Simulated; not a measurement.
**Rb2PdBr6: the band gap up the ladder of functionals**

One table from this session's results is given with a row withheld; the runs are named, their logs left out.

Program: an electronic-structure code. PAW datasets, plane waves. The values are computed, spin-unpolarised, and not measurements.

### Starting point

The cell was relaxed beforehand with r2SCAN.

Space group Fm-3m (No. 225), cubic; a = 10.485 Å in the conventional setting, 32.02 Å³ an atom. Rb has 12 Br at 3.71 Å; Pd has 6 Br at 2.49 Å; Br has 1 Pd at 2.49 Å and 4 Rb at 3.71 Å.

Structure file:

```xyz
9
Lattice="0.0000 5.2425 5.2425 5.2425 0.0000 5.2425 5.2425 5.2425 0.0000" Properties=species:S:1:pos:R:3 pbc="T T T"
Rb    2.6213    2.6213    2.6213
Rb    7.8638    7.8638    7.8638
Pd    0.0000    0.0000    0.0000
Br    2.4900    5.2425    5.2425
Br    5.2425    2.4900    5.2425
Br    7.9951    5.2425    5.2425
Br    5.2425    7.9951    5.2425
Br    5.2425    5.2425    2.4900
Br    5.2425    5.2425    7.9951
```

The first run:

Contents of input.yaml:

```yaml
crystal:
  lattice:
    - [0.0, 5.2425257569, 5.2425257569]
    - [5.2425257569, 0.0, 5.2425257569]
    - [5.2425257569, 5.2425257569, 0.0]
  atoms:
    - { symbol: Rb, position: [0.25, 0.25, 0.25] }
    - { symbol: Rb, position: [0.75, 0.75, 0.75] }
    - { symbol: Pd, position: [0.0, 0.0, 0.0] }
    - { symbol: Br, position: [0.7625190888, 0.2374809112, 0.2374809112] }
    - { symbol: Br, position: [0.2374809112, 0.7625190888, 0.2374809112] }
    - { symbol: Br, position: [0.2374809112, 0.7625190888, 0.7625190888] }
    - { symbol: Br, position: [0.7625190888, 0.2374809112, 0.7625190888] }
    - { symbol: Br, position: [0.2374809112, 0.2374809112, 0.7625190888] }
    - { symbol: Br, position: [0.7625190888, 0.7625190888, 0.2374809112] }
kpoints:
  mp_grid: { grid: [4, 4, 4] }
  band_path:
    path:
      - [[0.0, 0.0, 0.0], [0.5, 0.0, 0.5], [0.625, 0.25, 0.625]]
      - [[0.375, 0.375, 0.75], [0.0, 0.0, 0.0], [0.5, 0.5, 0.5], [0.5, 0.25, 0.75], [0.5, 0.0, 0.5]]
    npoints: 10
hamiltonian:
  xc: pbe
scf:
  occupations: { method: fermi_dirac, width: 0.02 }
  n_extra_bands: 6
output:
  forces: true
  stress: true
  eigenvalues: true
```

Run with:

```sh
$ dft run input.yaml --threads 2 --pin off --max-ram 29491MiB --backend cpu --events-out ev --progress --plain --runs-dir out
```

Among the steps run: PBE bands along the symmetry lines; Single point with r2SCAN; HSE06; PBE+SOC at the same geometry; PBE0.

One of the session's tables, all rows but one given; the rest of the session is left out.

```
  level  gap (eV)
    PBE      0.53
 r2SCAN      0.71
  HSE06      1.43
PBE+SOC      0.46
   PBE0         ?
```

Q: Estimate the row for PBE0 from the others.

As computed: gap (eV): 2.12. In the column «gap (eV)» it is the highest.

Against HSE06, PBE is short by 0.90 eV, at 37 % of it, and r2SCAN 50 %. PBE0 lies 0.69 eV above HSE06, which differs from it by screening the long-range exchange.

Caveats from the session: Warnings in the runs' records: stress exchange threshold loose, stress scf threshold loose.

Timing: 5 timed runs behind this (inputs of 9 atoms) took 9.9 to 82 s of wall time each (median 17 s), on 2 threads of AMD EPYC 7R13 (Zen 3), plus one NVIDIA H100 GPU for 3 of the runs. Among them: r2SCAN single point, 9.9 s on 2 threads; PBE band structure, 10 s on 2 threads; HSE06 single point, 72 s on one NVIDIA H100 GPU, with 2 threads; PBE0 single point, 82 s on one NVIDIA H100 GPU, with 2 threads. Each time covers all that its run computed. The hosts were shared, so the times are rough. The program was a development build.
